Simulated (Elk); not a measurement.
## PbS in Elk: the effect of functional

The system is PbS.

```xyz
2
Lattice="2.1127 1.2197 3.4519 -2.1127 1.2197 3.4519 0.0000 -2.4395 3.4519" Properties=species:S:1:pos:R:3 pbc="T T T"
Pb    0.0000    0.0000   10.1545
S     0.0000    0.0000    4.9193
```

The cell is a database's computed one.

Alike in all runs:

```yaml
Program: Elk 11.2.3 (patched build)
Task: band structure
Potentials_or_basis: APW+lo
rgkmax: 8
k_mesh: 8 × 8 × 8
Occupations: fermi-dirac, width 0.05 eV
Spin: no spin polarisation
```

| functional | gap on the mesh (eV) |
| --- | --- |
| LDA | 0.33 |
| PBEsol | 0.35 |
| TB-mBJ | ? |

**Question.** What does the run with functional TB-mBJ give?

**Answer.** gap on the mesh 1.10 eV.

Caveats: spin-orbit coupling is left out, which as a rule narrows the gap of such compounds by several tenths of an eV; some core charge leaks from the spheres; this is a model potential without an energy functional, so only levels have meaning (some runs).

Wall time of the runs with 2 atoms in the input: LDA band structure, 60 s; PBEsol band structure, 64 s; TB-mBJ band structure, 7.2 min. They ran on 2 threads of Arm Neoverse V2. Launch command: `OMP_NUM_THREADS=2 elk`. This isn't a like-for-like benchmark. The hosts were shared, so the times are rough.
